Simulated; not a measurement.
Runs of the program on Cu3Pd. The structure is tetragonal, space group P4/mmm (No. 123). The conventional cell has a = 3.697 Å, b = 3.697 Å, c = 3.659 Å, α = 90.00°, β = 90.00°, γ = 90.00°. Pd (site symmetry 4/mmm) has 12 Cu at 2.60 to 2.61 Å as nearest neighbours. Around Cu (site symmetry 4/mmm) lie 8 Cu at 2.60 Å and 4 Pd at 2.61 Å. Around Cu (site symmetry mmm) lie 4 Pd at 2.60 Å and 8 Cu at 2.60 to 2.61 Å.

```csv
task,level,spin,k mesh,cutoff (eV),points for each segment of the path,mesh quality,gap on the mesh (eV),pressure (GPa)
band structure,LDA,off,4 × 4 × 4,420,14,coarse,none,(a)
band structure,r2SCAN,off,4 × 4 × 4,500,14,coarse,none,-2.2
band structure,PBEsol,"SOC, no magnetisation",7 × 7 × 7,420,14,not flagged,none,-3.9
band structure,PBEsol,off,4 × 4 × 4,420,14,coarse,none,-4.8
```

Alike in all rows: potentials or basis built-in PAW; cell as given; smearing fermi-dirac 0.05 eV.

**Question.** Estimate the missing entries.

**Answer.** (a) -10.8.

Caveats: some runs use coarse meshes; the PAW data sets come from PBE, with cores solved anew for the run's functional, which leaves a small shift of forces and pressure.

A k mesh can miss the band edges, and rows without SOC leave out spin-orbit coupling on Pd.

A gap of «none» marks a metal or a gap under the smearing width.

Wall times with 4 atoms in the input: PBEsol band structure, 3.6 s; LDA band structure, 5.3 s; r2SCAN band structure, 7.6 s; PBEsol band structure with spin-orbit coupling, 1.9 min. They ran on 2 threads of Arm Neoverse V1 or Intel Xeon 6975P-C (Granite Rapids). The times give a sense of scale, and aren't a controlled comparison. The hosts were shared, so the times are rough. The program was a development build.
